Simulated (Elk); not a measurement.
Crystal: MgO.

```
CELL_PARAMETERS angstrom
2.93802 0.00000 0.00000
-1.46901 2.54440 0.00000
0.00000 0.00000 2.67968
ATOMIC_POSITIONS crystal
Mg 0.00000 0.00000 0.00000
O 0.33333 0.66667 0.50000
```

Measurements of this composition are mostly on another form, of space group No. 225.

Base run:

- Program: Elk 11.2.3 (patched build)
- Functional: LDA
- Potentials or basis: APW+lo
- rgkmax: 8
- k mesh: 10 × 10 × 10
- Occupations: fermi-dirac, width 0.05 eV
- Spin: no spin polarisation

Its results: band gap on the k mesh 2.96 eV, indirect (least direct gap 3.35 eV).

Question: The run is repeated on the same cell with these changes: functional from LDA to TB-mBJ. What comes out?

Answer: Band gap on the k mesh 5.42 eV, indirect (least direct gap 5.76 eV).

Caveats: this is a model potential without an energy functional, so only levels have meaning (some runs).

Wall times with 2 atoms in the input: LDA band structure, 52 s; TB-mBJ band structure, 4.8 min. They ran on 2 threads of Arm Neoverse V1. Launch command: `OMP_NUM_THREADS=2 elk`. Each time covers all that its run computed. The hosts were shared, so the times are rough.
